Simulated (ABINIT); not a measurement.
Wanted: the native input for an ABINIT 10.8.3 (patched build) run.

```
Task                : single point
Functional          : PBEsol
Potentials or basis : JTH PAW PBE v2.0
Cutoff              : 599 eV
k mesh              : 7 × 7 × 7
Occupations         : fermi-dirac, width 0.05 eV
Spin                : no spin polarisation
Fine-grid cutoff    : 1197.3 eV
```

The system is Bi2TeSe2 (Skippenite).

```
Bi Te Se
1.0
     2.09150    1.20753    9.71233
    -2.09150    1.20753    9.71233
     0.00000   -2.41506    9.71233
Bi Te Se
2 1 2
Cartesian
  0.0000 0.0000 17.5387
  0.0000 0.0000 11.5983
  0.0000 0.0000 0.0000
  0.0000 0.0000 22.9716
  0.0000 0.0000 6.1654
```

The input as run:

run.abi

```
pp_dirpath "./"
pseudos "Bi.GGA_PBE-JTH.xml, Te.GGA_PBE-JTH.xml, Se.GGA_PBE-JTH.xml"

acell 18.9125538192 18.9125538192 18.9125538192
rprim
     0.2089808826     0.1206551688     0.9704480001
    -0.2089808826     0.1206551688     0.9704480001
     0.0000000000    -0.2413103377     0.9704480001
ntypat 3
znucl 83 52 34
natom 5
typat 1 1 2 3 3
xred
     0.6019400000     0.6019400000     0.6019400000
     0.3980600000     0.3980600000     0.3980600000
     0.0000000000     0.0000000000     0.0000000000
     0.7884000000     0.7884000000     0.7884000000
     0.2116000000     0.2116000000     0.2116000000

ecut 22.0
pawecutdg 44.0
pawxcdev 0

kptopt 1
ngkpt 7 7 7
nshiftk 1
shiftk 0.0 0.0 0.0

ixc -116133

nband 29
occopt 3
tsmear 0.05 eV

nstep 100
tolvrs 1.0e-9

iomode 3
prtwf 0
prtden 0
prteig 0
prtebands 0
enunit 2
```

Potentials or basis: JTH PAW PBE v2.0.

Run with:

```sh
$ abinit run.abi > log 2>&1
```

It gave:

```
Pressure                                              : 1.9 GPa
Largest force                                         : 1.790 eV/Å
Band gap on the k mesh                                : 0.41 eV, direct
Valence electrons inside the program's atomic spheres : Bi 12.10; Te 3.19; Se 3.83
```

Caveat: the PAW data sets were made with another functional, which shifts forces and pressure a little; spin-orbit coupling is left out, which as a rule narrows the gap of such compounds by several tenths of an eV; an odd mesh through Γ misses points on the zone boundary, where band edges often lie.

Run time: 18 min on 1 thread of Arm Neoverse V1, with other jobs on the host, peak memory 0.93 GiB.
